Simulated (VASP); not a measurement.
# TiSe2: single point with PBE

TiSe2:

```
Se Ti
1.0
     3.53600    0.00000    0.00000
    -1.76800    3.06227    0.00000
     0.00000    0.00000    6.00400
Se Ti
2 1
Cartesian
  1.8049 1.0329 4.4610
  -0.0064 2.0581 1.5336
  0.0282 -0.0664 0.0258
```

The cell isn't the ideal one: atoms moved at random, drawn with an rms of 0.05 Å.

```yaml
Program: VASP 6.6.1
Task: single point
Functional: PBE
Potentials_or_basis: VASP PAW PBE potentials, release 64 (Se, Ti_sv)
Cutoff: 520 eV
k_mesh: 9 × 9 × 5
Occupations: fermi-dirac, width 0.05 eV
Spin: no spin polarisation
```

```
Pressure               : 1.5 GPa
Largest force          : 0.494 eV/Å
Band gap on the k mesh : none (metal or under the smearing width)
```

Forces on the atoms (eV/Å):
```
Se  -0.089 -0.119  0.132
Se   0.174 -0.173  0.257
Ti  -0.085  0.292 -0.389
```

Stress tensor (GPa, compression positive):
```
 1.37 -0.28  0.93
-0.28  0.99 -0.16
 0.93 -0.16  2.26
```

Levels at points of the mesh, in eV from the Fermi level:
```csv
k point,band 8,band 9,band 10,band 11,band 12,band 13,band 14,band 15,band 16,band 17
"(0.00, 0.00, 0.00)",-2.33,-2.30,0.13,0.16,0.21,0.60,0.71,0.81,3.21,3.30
```

It took 3.6 min on 1 thread of Intel(R) Xeon(R) Platinum 8488C (Sapphire Rapids), with other jobs on the host, peak memory 0.38 GiB.
